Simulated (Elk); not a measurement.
Crystal: ZnS.

```
Zn S
1.0
     0.00000    2.70200    2.70200
     2.70200    0.00000    2.70200
     2.70200    2.70200    0.00000
Zn S
1 1
Direct
  0.75000 0.75000 0.75000
  0.00000 0.00000 0.00000
```

Base run:

| Quantity | Value |
| --- | --- |
| Program | Elk 11.2.3 (patched build) |
| Functional | PBE |
| Potentials or basis | APW+lo converged |
| rgkmax | 10 |
| k mesh | 9 × 9 × 9 |
| Occupations | fermi-dirac, width 0.05 eV |
| Spin | no spin polarisation |

Its results: band gap on the k mesh 2.11 eV, direct.

Q: The run is repeated on the same cell with these changes: functional from PBE to PBEsol. What comes out?

A: Band gap on the k mesh 1.97 eV, direct.

Caveats: an odd mesh through Γ misses points on the zone boundary, where band edges often lie.

Not every run made on this cell is shown here.

Wall-clock times with 2 atoms in the input: PBE single point, 2 min; PBEsol single point, 2 min. They ran on 4 threads of Arm Neoverse V2. This isn't a like-for-like benchmark. The hosts were shared with other jobs, which can slow a run.
